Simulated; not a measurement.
# What DFT gives for MgSiP2

```
P Mg Si
1.0
     0.00000    5.80023    0.00000
     5.80023    0.00000    0.00000
     2.90012    2.90012   -5.11741
P Mg Si
4 2 2
Cartesian
  4.4662 4.3502 -3.8381
  1.4501 4.2342 -1.2794
  7.1343 7.2503 -3.8381
  4.3502 1.5661 -1.2794
  2.9001 2.9001 0.0000
  5.8002 2.9001 -2.5587
  0.0000 0.0000 0.0000
  2.9001 5.8002 -2.5587
```

Method: PBE, no spin polarisation; PAW, plane waves to 420 eV, 5×5×5 Γ-centred mesh, fermi-dirac occupations (width 0.0163 eV), atoms fixed.

- Contacts: P–Mg at 2.35 Å: least valence density 0.31 e/Å³ and ELF 0.13 there, a closed-shell (ionic or weak) contact. Both are smooth PAW fields, read partly inside the augmentation spheres.
- Electronic structure: The gap is 0.68 eV, indirect (the least direct gap found is 0.83 eV). A semilocal functional usually gives too small a gap.
- Band edges: Within 0.7 eV of the edges, the states project mainly on P p (90 %) below the gap and on P p (48 %), Si s (21 %) and Si p (13 %) above it.
- Charges: Bader charges in e: Mg +1.56, Si +0.85, P -1.21. In the mean Mg gives up most and P takes most.
- Stress: The pressure is 0.1 GPa (compression positive), so with the atoms held at these fractions the cell is close to zero pressure; the forces are large, so a full relaxation may end otherwise. The principal stresses -1.8, -1.8, 4.0 GPa differ, so its shape would change too.

Origin: a database entry at a rescaled volume. Caveats: forces this large suggest misplaced atoms in the database entry; atoms or cell far from equilibrium.

Timing: the run behind this (8 atoms in its input) took 2.3 min of wall time on one thread (processor not recorded). The program was a development build.
